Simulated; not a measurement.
CdAg: strain energy, fitted

CdAg, Pm-3m, a = 3.310 Å. The structure is a COD entry; whether it is the stable form wasn't checked. The program: PBEsol, PAW, 420 eV, Γ-centred 16×16×16 mesh on 2 atoms, Gaussian smearing 0.10 eV; no spin polarisation. Series: strain along c alone, the other axes held, atoms fixed by symmetry; x is the strain in per cent. y is the free energy over the unstrained cell, V0 = 18.128 Å³/atom.

```
x (%) y (meV/atom)
 -6.0         22.14
 -4.0          8.87
 -2.0          1.95
  0.0          0.00
  2.0          2.33
  4.0             ?
  6.0         18.38
```

Problem. Fit y = c2 x² + c3 x³ to the other rows, turn c2 into a modulus, and predict the missing energy.

Solution. Least squares on the rows shown. y = 0.55879 x² − 0.0082493 x³. In eV per unit strain² c2 is 5.588; this is C33 with relaxed ions (E = ½ C33 V0 ε²): 2 × 5.588 × 160.2 / (18.128) = 99 GPa. The unstrained cell keeps some stress along the strain, worth a slope of 0.15 meV/atom per %, which the form leaves out. With a term in x⁴ added, the coefficient of x² becomes 0.4970, 11 % less, which shows how far this figure hangs on the form. At x = 4.0 the fit asked for gives 8.41 meV/atom. The run gave 8.50 meV/atom, so the fit is 0.09 meV/atom too low, within the rms miss on the fitted rows (0.34 meV/atom).

Timing: 7 of the runs behind this (PBEsol single point; inputs of 2 atoms) took 4.7 to 13 s of wall time each (median 13 s), on one thread of Arm Neoverse V2. Launch command: `dft run input.yaml --threads 1 --pin off --max-ram 2560MiB --backend cpu --events-out ev --progress --plain --runs-dir out`. The hosts were shared, so the times are rough. The program was a development build.
